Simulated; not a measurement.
The system is LaIn3.

```
La In
1.0
     4.77405    0.00000    0.00000
     0.00000    4.77405    0.00000
     0.00000    0.00000    4.77405
La In
1 3
Direct
  0.00000 0.00000 0.00000
  0.50000 0.50000 0.00000
  0.00000 0.50000 0.50000
  0.50000 0.00000 0.50000
```

The cell comes from a database or a generator and needn't be the stable form of this composition.

Base run:

| Property | Result |
| --- | --- |
| Program | unnamed code |
| Functional | r2SCAN |
| Potentials or basis | all-electron LAPW, scalar-relativistic |
| Cutoff | 149 eV (chosen from the basis error) |
| Basis error allowed | 0.002 eV/atom |
| k mesh | 6 × 6 × 6 |
| Occupations | fermi-dirac, width 0.05 eV |
| Spin | no spin polarisation |

Its results: pressure -0.1 GPa.

Task: The run is repeated on the same cell with these changes: functional from r2SCAN to LDA. What comes out?

Result: Pressure -3.9 GPa.

Wall-clock times with 4 atoms in the input: LDA band structure, 8.1 s; r2SCAN band structure, 10 s. They ran on 4 threads of Arm Neoverse V1. This isn't a like-for-like benchmark. The hosts were shared, so the times are rough. The program was a development build.
